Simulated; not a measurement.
CrCuSe2:

```
CELL_PARAMETERS angstrom
1.83800 1.06117 6.45667
-1.83800 1.06117 6.45667
0.00000 -2.12234 6.45667
ATOMIC_POSITIONS crystal
Se 0.26100 0.26100 0.26100
Se 0.73900 0.73900 0.73900
Cu 0.85600 0.85600 0.85600
Cr 0.00000 0.00000 0.00000
```

```yaml
Program: an electronic-structure code
Task: single point
Functional: PBEsol
Potentials_or_basis: built-in PAW
Cutoff: "420 eV (not typed: the program's choice for these potentials)"
k_mesh: 9 × 9 × 9
Occupations: fermi-dirac, width 0.05 eV
Spin: collinear spin, ferromagnetic start
Starting_moments: "[0.0, 0.0, 0.6, 3.0] μB"
```

On this cell: pressure -2.7 GPa; largest force 0.807 eV/Å; net moment 3.00 μB per cell; site moments Se -0.03, -0.07; Cu -0.01; Cr +2.81 μB; band gap on the k mesh 0.10 eV, indirect (least direct gap 0.45 eV).

The same run follows on a disturbed copy (atoms moved at random, drawn with an rms of 0.05 Å):

```xyz
4
Lattice="1.8380 1.0612 6.4567 -1.8380 1.0612 6.4567 0.0000 -2.1223 6.4567" Properties=species:S:1:pos:R:3 pbc="T T T"
Se   -0.0280    0.0091    5.0918
Se   -0.0257   -0.0246   14.2650
Cu   -0.0100   -0.0427   16.5395
Cr   -0.0099    0.0199   -0.0330
```

Q: What does the disturbed cell give?

A: The energy moves by +13.2 meV/atom; pressure -2.1 GPa; largest force 0.993 eV/Å; net moment 3.00 μB per cell; site moments Se -0.03, -0.06; Cu +0.00; Cr +2.75 μB; band gap on the k mesh 0.18 eV, indirect (least direct gap 0.46 eV).

Forces in eV/Å, atoms in the order of the input:
```
Se   0.097 -0.022 -0.988
Se   0.069  0.200 -0.490
Cu  -0.019  0.018  0.625
Cr  -0.147 -0.196  0.853
```

Stress tensor (GPa, compression positive):
```
-1.54 -0.02 -0.01
-0.02 -1.98  0.50
-0.01  0.50 -2.66
```

Caveats: odd divisions of the mesh miss points on the zone boundary, where band edges often lie, so the gap on the mesh can be too wide; only a ferromagnetic start was run, and an antiferromagnetic order may lie lower in energy; the PAW data sets come from PBE, with cores solved anew for the run's functional, which leaves a small shift of forces and pressure.

A k mesh can miss the band edges.

Time and hardware: of two timed runs behind this (PBEsol single point; inputs of 4 atoms), the shorter needed 51 s of wall time and the longer 3.5 min, on 2 threads of Arm Neoverse V1. Launch command: `dft run input.yaml --threads 2 --pin off --max-ram 5632MiB --backend cpu --events-out ev --progress --plain --runs-dir out`. The hosts were shared with other jobs. The program was a development build.
